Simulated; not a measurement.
**YMg: pressure against volume**

Aim: scale the cell of YMg up and down at fixed shape and fractional positions, and get the equilibrium volume and bulk modulus with LAPW, PAW and all-electron datasets made for the crystal.

Computed with an electronic-structure code (DFT r²SCAN, scalar-relativistic, unless a step's input says otherwise).

### 1 The starting structure

Symmetry: Pm-3m, No. 221, cubic system. Conventional cell: a = 3.809 Å, b = 3.809 Å, c = 3.809 Å, α = 90.00°, β = 90.00°, γ = 90.00°. Y (site symmetry m-3m) is surrounded by 8 Mg at 3.30 Å. Mg (site symmetry m-3m) has 8 Y at 3.30 Å as nearest neighbours.

As a file:

```
CELL_PARAMETERS angstrom
3.80858 0.00000 0.00000
0.00000 3.80858 0.00000
0.00000 0.00000 3.80858
ATOMIC_POSITIONS crystal
Y 0.00000 0.00000 0.00000
Mg 0.50000 0.50000 0.50000
```

The cell is one relaxed in the Materials Project, used as it stands.

Atoms are numbered in the order of the input: Y1, Mg2.

### 2 Volume × 0.96, LAPW

input.yaml reads:

```yaml
crystal:
  lattice:
    - [3.7571030486, 0.0, 0.0]
    - [0.0, 3.7571030486, 0.0]
    - [0.0, 0.0, 3.7571030486]
  atoms:
    - { symbol: "Y", position: [0.0, 0.0, 0.0] }
    - { symbol: Mg, position: [0.5, 0.5, 0.5] }
kpoints:
  mp_grid: { grid: [9, 9, 9] }
scf:
  occupations: { method: fermi_dirac, width: 0.08 }
hamiltonian:
  xc: r2scan
  pseudopotentials: { kind: all_electron, lapw: { basis_error: 0.00025 } }
output:
  forces: true
  stress: true
  eigenvalues: true
```

The run is started by

```console
> dft run input.yaml --threads 1 --pin off --max-ram 2048MiB --backend cpu --events-out ev --progress --plain --runs-dir out
```

Standard output, shortened:

```text
LAPW: plane waves up to 6.457 Å⁻¹, error target 2.5e-4 eV per atom; small_component_spin mean_spin; Mg in spheres of 1.487 Å, 10 of its electrons in bands, Dirac shells []; Y in spheres of 1.767 Å, 21 of its electrons in bands, Dirac shells []
[...]
Pseudopotentials: kind: all_electron
Pseudopotential: Y, LAPW, valence charge 21, Koelling and Harmon's equation, gaussian nucleus
Pseudopotential: Mg, LAPW, valence charge 10, Koelling and Harmon's equation, gaussian nucleus
Functional definition: r2SCAN
[...]
Crystal: 2 atoms, lattice volume = 53.035 Å³
Basis set: ecut = 158.84042961758013 eV, 251 PW (Γ), exchange–correlation at level 3
Bands: 20, of which v1, the nominal top of the filled ones, is band 16 counted from 1 (15 counted from 0)
Symmetry: 48 space group operations
Space group: Pm-3m (ITA 221), of the structure as read, at distance tolerance 3.8e-5 Å
k-points: 35 of 729
[...]
SCF iter   1: F=—  HF=-97588.410751 eV  |F-HF|=—  |Δ(HF+E_count)|=         —  Δρ=1.10e-2  dr2=7.28e-2  dr2_τ=2.78e-3  ethr=2.34e-4  ⟨swp⟩=3.0  Hψ=4583  notcnv=0
[...]
the basis was enlarged: its passes take 4.4 MiB over the memory plan, 1 of 1 planned eigensolver slots
[...]
SCF iter   9: F=-97588.511997 eV  HF=-97588.511997 eV  |F-HF|=3.49e-8  |Δ(HF+E_count)|=  2.18e-10  Δρ=4.38e-6  dr2=1.57e-8  dr2_τ=4.33e-8  ethr=7.09e-10  ⟨swp⟩=2.0  Hψ=2033  notcnv=0
[...]
SCF converged after 9 iterations
Free energy (F): -97588.511997 eV
[...]
E sigma→0 (E₀):  -97588.488713 eV
Entropy (-TS):   -0.046569 eV (-23.284 meV/atom)
Fermi energy:    8.986568 eV
[...]
--- Forces (eV/Å), atoms counted from 1 ---
  atom   1  Y     -0.00000000     0.00000000     0.00000000
  atom   2  Mg     0.00000000    -0.00000000    -0.00000000
[...]
--- Stress (GPa, compression-positive) ---
        2.148023      -0.000000      -0.000000
       -0.000000       2.148023       0.000000
       -0.000000       0.000000       2.148023
  P = ⅓ Tr σ = 2.1480 GPa (21.480 kbar)
--- Band table (eV; the first three rows and the last of 35) ---
  k-point 0: bands = ["-139.1307", "-139.1307", "-139.1307", "-139.1306", "-139.1306", "-69.1891", "-35.3281", "-34.2997", "-34.2997", "-34.2997", "-14.5651", "-14.5651", "-14.5651", "2.9650", "8.7683", "8.7683", "12.9408", "12.9408", "12.9408", "14.0299"]
[...]
```

It took 9 s on 1 thread of Arm Neoverse V2, shared host.

Result: pressure 2.15 GPa; no gap.

### 3 Volume × 0.96, PAW

Changes to input.yaml since step 2:

```diff
@@ -14,3 +14,3 @@
   xc: r2scan
-  pseudopotentials: { kind: all_electron, lapw: { basis_error: 0.00025 } }
+  pseudopotentials: { kind: paw }
 output:
@@ -19 +19,2 @@
   eigenvalues: true
+  efg: { contact_densities: true }
```

The run is started by

```console
> dft run input.yaml --threads 1 --pin off --max-ram 2048MiB --backend cpu --events-out ev --progress --plain --runs-dir out
```

Standard output, shortened:

```text
Y: output.efg is read without spin–orbit coupling, which moves field gradients at and beside such atoms by some per cent and up to a factor of two; PAW files take it under magnetization.noncollinear and magnetization.spin_orbit
[...]
Pseudopotentials: kind: paw
Pseudopotential: Y, paw, valence charge 11, recommended cutoff 500 eV (meta_gga)
Pseudopotential: Mg, paw, valence charge 10, recommended cutoff 500 eV (meta_gga)
[... 1 set-up line as earlier in the session ...]
[...]
Crystal: 2 atoms, lattice volume = 53.035 Å³
Basis set: ecut = 500 eV, 1357 PW (Γ), exchange–correlation on 120×120×120 points (64 copies of the dense FFT grid, shifted against one another)
Bands: 15, of which v1, the nominal top of the filled ones, is band 11 counted from 1 (10 counted from 0)
[... 2 set-up lines as earlier in the session ...]
k-points: 35 of 729
[...]
--- Forces (eV/Å), atoms counted from 1 ---
  atom   1  Y     -0.00000000    -0.00000000     0.00000000
  atom   2  Mg     0.00000000    -0.00000000     0.00000000
[...]
--- Stress (GPa, compression-positive) ---
        2.146284       0.000000       0.000000
       -0.000000       2.146284       0.000000
       -0.000000       0.000000       2.146284
  P = ⅓ Tr σ = 2.1463 GPa (21.463 kbar)
--- PAW observables at the nuclei: V_zz in 10²¹ V/m², potentials from the cell's mean, atoms counted from 1 ---
  atom   1  Y  V_zz =    +0.000000   η = 0.0000   by run symmetry: forbidden
            electrostatic potential = -5711.903084 V   contact ρ = 443567.858713 e/Å³
  atom   2  Mg V_zz =    +0.000000   η = 0.0000   by run symmetry: forbidden
            electrostatic potential = -1104.085331 V   contact ρ = 7786.845108 e/Å³
--- Band table (eV; the first three rows and the last of 35) ---
  k-point 0: bands = ["-69.8552", "-36.1137", "-34.9549", "-34.9549", "-34.9549", "-15.3525", "-15.3525", "-15.3525", "2.1754", "7.9775", "7.9775", "12.1522", "12.1522", "12.1522", "13.2384"]
[...]
```

Run time: 5.6 s. Hardware: 1 thread of Arm Neoverse V2, shared host.

Read from it: pressure 2.15 GPa; no gap.

### 4 Volume × 0.96, crystal datasets

Changes to input.yaml since step 3:

```diff
@@ -14,3 +14,3 @@
   xc: r2scan
-  pseudopotentials: { kind: paw }
+  pseudopotentials: { kind: all_electron, datasets: crystal }
 output:
```

The run is started by

```console
> dft run input.yaml --threads 1 --pin off --max-ram 2048MiB --backend cpu --events-out ev --progress --plain --runs-dir out
```

Standard output, shortened:

```text
[...]
band count auto-derived: 16 (N_el = 21.0; filled up to band 11; 15 by the electrons, moments and atoms)
Y: output.efg is read without spin–orbit coupling, which moves field gradients at and beside such atoms by some per cent and up to a factor of two; PAW files take it under magnetization.noncollinear and magnetization.spin_orbit
[...]
[... 1 set-up line as earlier in the session ...]
Pseudopotential: Y, paw, valence charge 11, recommended cutoff 200 eV (normal), Koelling and Harmon's equation, gaussian nucleus
Pseudopotential: Mg, paw, valence charge 10, recommended cutoff 200 eV (normal), Koelling and Harmon's equation, gaussian nucleus
[... 1 set-up line as earlier in the session ...]
[...]
Crystal: 2 atoms, lattice volume = 53.035 Å³
Basis set: ecut = 200 eV, 341 PW (Γ), exchange–correlation on 72×72×72 points (27 copies of the dense FFT grid, shifted against one another)
[...]
--- Forces (eV/Å), atoms counted from 1 ---
  atom   1  Y     -0.00000000     0.00000000     0.00000000
  atom   2  Mg    -0.00000000     0.00000000    -0.00000000
[...]
--- Stress (GPa, compression-positive) ---
        2.158008       0.000000       0.000000
        0.000000       2.158008       0.000000
        0.000000       0.000000       2.158008
  P = ⅓ Tr σ = 2.1580 GPa (21.580 kbar)
--- PAW observables at the nuclei: V_zz in 10²¹ V/m², potentials from the cell's mean, atoms counted from 1 ---
  atom   1  Y  V_zz =    -0.000000   η = 0.0000   by run symmetry: forbidden
            electrostatic potential = -5712.536298 V   contact ρ = 443281.327326 e/Å³
  atom   2  Mg V_zz =    -0.000000   η = 0.0000   by run symmetry: forbidden
            electrostatic potential = -1103.584145 V   contact ρ = 7789.404665 e/Å³
--- Band table (eV; the first three rows and the last of 35) ---
  k-point 0: bands = ["-69.1893", "-35.3286", "-34.2999", "-34.2999", "-34.2999", "-14.5654", "-14.5654", "-14.5654", "2.9659", "8.7685", "8.7685", "12.9406", "12.9406", "12.9406"]
[...]
```

Wall time 8.3 s (1 thread of Arm Neoverse V2, shared host).

This run gives: pressure 2.16 GPa; no gap.

### 5 Volume × 0.98, LAPW

input.yaml reads:

```yaml
crystal:
  lattice:
    - [3.783014923, 0.0, 0.0]
    - [0.0, 3.783014923, 0.0]
    - [0.0, 0.0, 3.783014923]
  atoms:
    - { symbol: "Y", position: [0.0, 0.0, 0.0] }
    - { symbol: Mg, position: [0.5, 0.5, 0.5] }
kpoints:
  mp_grid: { grid: [9, 9, 9] }
scf:
  occupations: { method: fermi_dirac, width: 0.08 }
hamiltonian:
  xc: r2scan
  pseudopotentials: { kind: all_electron, lapw: { basis_error: 0.00025 } }
output:
  forces: true
  stress: true
  eigenvalues: true
```

The run is started by

```console
> dft run input.yaml --threads 1 --pin off --max-ram 2048MiB --backend cpu --events-out ev --progress --plain --runs-dir out
```

Standard output, shortened:

```text
LAPW: plane waves up to 6.405 Å⁻¹, error target 2.5e-4 eV per atom; small_component_spin mean_spin; Mg in spheres of 1.495 Å, 10 of its electrons in bands, Dirac shells []; Y in spheres of 1.781 Å, 21 of its electrons in bands, Dirac shells []
[...]
[... 4 set-up lines as earlier in the session ...]
[...]
Crystal: 2 atoms, lattice volume = 54.139 Å³
Basis set: ecut = 156.31554877709573 eV, 251 PW (Γ), exchange–correlation at level 3
Bands: 20, of which v1, the nominal top of the filled ones, is band 16 counted from 1 (15 counted from 0)
[... 2 set-up lines as earlier in the session ...]
k-points: 35 of 729
[...]
the basis was enlarged: its passes take 4.1 MiB over the memory plan, 1 of 1 planned eigensolver slots
[...]
SCF iter   9: F=-97588.523268 eV  HF=-97588.523268 eV  |F-HF|=3.73e-8  |Δ(HF+E_count)|=   8.92e-9  Δρ=4.86e-6  dr2=1.98e-8  dr2_τ=4.52e-8  ethr=7.66e-10  ⟨swp⟩=2.0  Hψ=2033  notcnv=0
[...]
SCF converged after 9 iterations
Free energy (F): -97588.523268 eV
[...]
E sigma→0 (E₀):  -97588.500001 eV
Entropy (-TS):   -0.046535 eV (-23.267 meV/atom)
Fermi energy:    8.766694 eV
[...]
--- Forces (eV/Å), atoms counted from 1 ---
  atom   1  Y     -0.00000000     0.00000000     0.00000000
  atom   2  Mg     0.00000000     0.00000000     0.00000000
[...]
--- Stress (GPa, compression-positive) ---
        1.138809      -0.000000       0.000000
       -0.000000       1.138809       0.000000
        0.000000       0.000000       1.138809
  P = ⅓ Tr σ = 1.1388 GPa (11.388 kbar)
--- Band table (eV; the first three rows and the last of 35) ---
[... band rows left out ...]
[...]
```

It took 8.9 s on 1 thread of Arm Neoverse V2, shared host.

This run gives: pressure 1.14 GPa; no gap.

### 6 Volume × 0.98, PAW

Changes to input.yaml since step 5:

```diff
@@ -14,3 +14,3 @@
   xc: r2scan
-  pseudopotentials: { kind: all_electron, lapw: { basis_error: 0.00025 } }
+  pseudopotentials: { kind: paw }
 output:
@@ -19 +19,2 @@
   eigenvalues: true
+  efg: { contact_densities: true }
```

The run is started by

```console
> dft run input.yaml --threads 1 --pin off --max-ram 2048MiB --backend cpu --events-out ev --progress --plain --runs-dir out
```

Standard output, shortened:

```text
Y: output.efg is read without spin–orbit coupling, which moves field gradients at and beside such atoms by some per cent and up to a factor of two; PAW files take it under magnetization.noncollinear and magnetization.spin_orbit
[...]
[... 4 set-up lines as earlier in the session ...]
[...]
Crystal: 2 atoms, lattice volume = 54.139 Å³
Basis set: ecut = 500 eV, 1357 PW (Γ), exchange–correlation on 120×120×120 points (64 copies of the dense FFT grid, shifted against one another)
Bands: 15, of which v1, the nominal top of the filled ones, is band 11 counted from 1 (10 counted from 0)
[... 2 set-up lines as earlier in the session ...]
k-points: 35 of 729
[...]
--- Forces (eV/Å), atoms counted from 1 ---
  atom   1  Y      0.00000000    -0.00000000     0.00000000
  atom   2  Mg     0.00000000    -0.00000000     0.00000000
[...]
--- Stress (GPa, compression-positive) ---
        1.137207       0.000000       0.000000
        0.000000       1.137207       0.000000
        0.000000       0.000000       1.137207
  P = ⅓ Tr σ = 1.1372 GPa (11.372 kbar)
--- PAW observables at the nuclei: V_zz in 10²¹ V/m², potentials from the cell's mean, atoms counted from 1 ---
  atom   1  Y  V_zz =    +0.000000   η = 0.0000   by run symmetry: forbidden
            electrostatic potential = -5711.590384 V   contact ρ = 443567.557995 e/Å³
  atom   2  Mg V_zz =    +0.000000   η = 0.0000   by run symmetry: forbidden
            electrostatic potential = -1103.806945 V   contact ρ = 7786.735249 e/Å³
--- Band table (eV; the first three rows and the last of 35) ---
  k-point 0: bands = ["-70.0998", "-36.3899", "-35.1991", "-35.1991", "-35.1991", "-15.6275", "-15.6275", "-15.6275", "2.0209", "7.7954", "7.7954", "11.8665", "11.8665", "11.8665", "12.9367"]
[...]
```

Run time: 5.5 s. Hardware: 1 thread of Arm Neoverse V2, shared host.

In short: pressure 1.14 GPa; no gap.

(Continued in part 2 of 2.)
